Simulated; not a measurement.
Input, command and steps of a relaxation.

```yaml
crystal:
  lattice:
    - [3.27283196, 0.0, 0.0]
    - [0.0, 3.27283196, 0.0]
    - [0.0, 0.0, 3.0473354039]
  atoms:
    - { symbol: Ti, position: [0.5, 0.5, 0.5] }
    - { symbol: Pd, position: [0.0, 0.0, 0.0] }
basis:
  ecutwfc: 420
kpoints:
  mp_grid: { grid: [16, 16, 16] }
hamiltonian:
  xc: pbesol
scf:
  occupations: { method: gaussian, width: 0.1 }
output:
  forces: true
  stress: true
  eigenvalues: true
relax:
  adjacent_minimum: "off"
  f_tol: 0.008
  max_steps: 40
  cell: { stress_tol: 0.015, fix: [a, b, gamma] }
```

```bash
dft run input.yaml --threads 1 --pin off --max-ram 2560MiB --backend cpu --events-out ev --progress --plain --runs-dir out
```

The calculation used DFT PBEsol, scalar-relativistic, plane waves, PAW.

Of 7 frames 7 are shown, positions in Å and forces in eV/Å; the SCF threshold varies from step to step. Steps run on the plane waves of an earlier cell, with a Pulay correction in the pressure. The basis is chosen afresh for the last frame, the zero of the energies, and at times for earlier ones too; energy and pressure can step there, also at an unchanged geometry. Where two frames share a geometry here, they differ by under 2 meV/atom and 0.3 GPa.

```xyz
2
Lattice="3.2728 0.0000 0.0000 0.0000 3.2728 0.0000 0.0000 0.0000 3.0473" Properties=species:S:1:pos:R:3:forces:R:3 pbc="T T T" step=1 free_energy_over_end_meV_per_atom=46.28 pressure_GPa=-9.23
Ti    1.6364    1.6364    1.5237    0.0000    0.0000    0.0000
Pd    0.0000    0.0000    0.0000    0.0000    0.0000    0.0000
2
Lattice="3.2728 0.0000 0.0000 0.0000 3.2728 0.0000 0.0000 0.0000 2.8988" Properties=species:S:1:pos:R:3:forces:R:3 pbc="T T T" step=2 free_energy_over_end_meV_per_atom=6.50 pressure_GPa=-2.47
Ti    1.6364    1.6364    1.4494    0.0000    0.0000    0.0000
Pd    0.0000    0.0000    0.0000    0.0000    0.0000    0.0000
2
Lattice="3.2728 0.0000 0.0000 0.0000 3.2728 0.0000 0.0000 0.0000 2.7695" Properties=species:S:1:pos:R:3:forces:R:3 pbc="T T T" step=3 free_energy_over_end_meV_per_atom=2.80 pressure_GPa=5.34
Ti    1.6364    1.6364    1.3847    0.0000    0.0000    0.0000
Pd    0.0000    0.0000    0.0000    0.0000    0.0000    0.0000
2
Lattice="3.2728 0.0000 0.0000 0.0000 3.2728 0.0000 0.0000 0.0000 2.8271" Properties=species:S:1:pos:R:3:forces:R:3 pbc="T T T" step=4 free_energy_over_end_meV_per_atom=-0.24 pressure_GPa=1.61
Ti    1.6364    1.6364    1.4136    0.0000    0.0000    0.0000
Pd    0.0000    0.0000    0.0000    0.0000    0.0000    0.0000
2
Lattice="3.2728 0.0000 0.0000 0.0000 3.2728 0.0000 0.0000 0.0000 2.8204" Properties=species:S:1:pos:R:3:forces:R:3 pbc="T T T" step=5 free_energy_over_end_meV_per_atom=-0.30 pressure_GPa=2.03
Ti    1.6364    1.6364    1.4102    0.0000    0.0000    0.0000
Pd    0.0000    0.0000    0.0000    0.0000    0.0000    0.0000
2
Lattice="3.2728 0.0000 0.0000 0.0000 3.2728 0.0000 0.0000 0.0000 2.8199" Properties=species:S:1:pos:R:3:forces:R:3 pbc="T T T" step=6 free_energy_over_end_meV_per_atom=-0.30 pressure_GPa=2.06
Ti    1.6364    1.6364    1.4099    0.0000    0.0000    0.0000
Pd    0.0000    0.0000    0.0000    0.0000    0.0000    0.0000
2
Lattice="3.2728 0.0000 0.0000 0.0000 3.2728 0.0000 0.0000 0.0000 2.8199" Properties=species:S:1:pos:R:3:forces:R:3 pbc="T T T" step=7 free_energy_over_end_meV_per_atom=0.00 pressure_GPa=2.07
Ti    1.6364    1.6364    1.4099    0.0000    0.0000    0.0000
Pd    0.0000    0.0000    0.0000    0.0000    0.0000    0.0000
```

Time: 30 s on 1 thread of AMD EPYC 9R45 96-Core Processor (Zen 5), with other jobs on the host, peak memory 0.66 GiB.